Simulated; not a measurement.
A run of the program is set up as follows.

File input.yaml:

```yaml
crystal:
  lattice:
    - [0.0, 3.15085, 3.15085]
    - [3.15085, 0.0, 3.15085]
    - [3.15085, 3.15085, 0.0]
  atoms:
    - { symbol: Te, position: [0.5, 0.5, 0.5] }
    - { symbol: Sn, position: [0.0, 0.0, 0.0] }
hamiltonian:
  xc: rpbe
  pseudopotentials: { kind: paw }
  dispersion: d3bj
kpoints:
  mp_grid: { grid: [7, 7, 7] }
scf:
  occupations: { method: fermi_dirac, width: 0.05 }
output:
  forces: true
  stress: true
relax:
  f_tol: 0.01
  max_steps: 40
  cell: { stress_tol: 0.05 }
```

Potentials or basis: built-in PAW.

Launch:

```sh
$ dft run input.yaml --threads 2 --pin off --max-ram 5120MiB --backend cpu --events-out ev --progress --plain --runs-dir out
```

Task: Estimate the relaxed volume.

Result: 25.31 Å³/atom.

Task: Estimate the space group after relaxing (to 0.05 Å).

Result: Fm-3m (No. 225).

The path:
```csv
step,energy change (eV),largest force (eV/Å),volume (Å³)
1,0.0000,0.0000,62.56
2,-0.4308,0.0000,53.85
3,-0.4652,0.0000,49.01
4,-0.4772,0.0000,50.66
5,-0.4772,0.0000,50.63
6,-0.4750,0.0000,50.63
```

Caveat: the volume moved by over 15 %; this odd mesh misses L, where the gap lies, so gap, dielectric constants and Born charges aren't listed; the plane-wave basis is chosen anew once the cell has moved, so the energies of steps on either side of that aren't comparable; the volume moved by -19 % from the deposited cell, more than functionals usually miss; the PAW data sets come from PBE, with cores solved anew for the run's functional, which leaves a small shift of forces and pressure. Spin-orbit coupling is left out, which matters for the levels of Te.

Run time: the RPBE+D3(BJ) cell relaxation behind this (2 atoms in its input) needed 4.2 s (wall time) on 2 threads of Arm Neoverse V2. The host was shared, so the time is rough. The program was a development build.
